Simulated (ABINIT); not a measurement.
Input of an ABINIT 10.8.3 (patched build) run:

The input run.abi:

```
pp_dirpath "./"
pseudos "Cr.upf, B.upf"

acell 3*1.0 Angstrom
rprim
     2.9462731100     0.0000000000     0.0000000000
    -1.4731365600     2.5515473600     0.0000000000
     0.0000000000     0.0000000000     2.8589762300
ntypat 2
znucl 24 5
natom 3
typat 1 2 2
xcart
     0.0000000000     0.0000000000     0.0000000000
     2.7838246578     1.6072418854     2.7013410358
    -0.0000000341     3.2144838190     2.7013410358
chkprim 0
chksymtnons 0
tolsym 1.0e-6

ecut 47.0

kptopt 1
ngkpt 8 8 7
nshiftk 1
shiftk 0.0 0.0 0.0

ixc 7

nband 15
occopt 3
tsmear 0.05 eV

nsppol 2
spinat
     0.0000000000     0.0000000000     3.0000000000
     0.0000000000     0.0000000000     0.0000000000
     0.0000000000     0.0000000000     0.0000000000

nstep 100
tolvrs 1.0e-10

iomode 3
prtwf 0
prtden 0
prteig 0
prtebands 0
enunit 1
```

Potentials or basis: PseudoDojo NC SR LDA v0.4.1 standard.

Run with:

```bash
$ mpirun --bind-to none -np 4 abinit run.abi > log 2>&1
```

**Question.** What does it give for the site moments?

**Answer.** Cr +0.27; B +0.01 μB.

**Question.** Predict the pressure.

**Answer.** 0.2 GPa.

**Question.** Estimate the band gap on the k mesh.

**Answer.** None (metal or under the smearing width).

Stress tensor (GPa, compression positive):
```
0.10 0.00 0.00
0.00 0.10 0.00
0.00 0.00 0.45
```

The LDA single point behind this (3 atoms in its input) took 29 s on 4 MPI ranks of Arm Neoverse V2. The host was shared, so the time is rough.
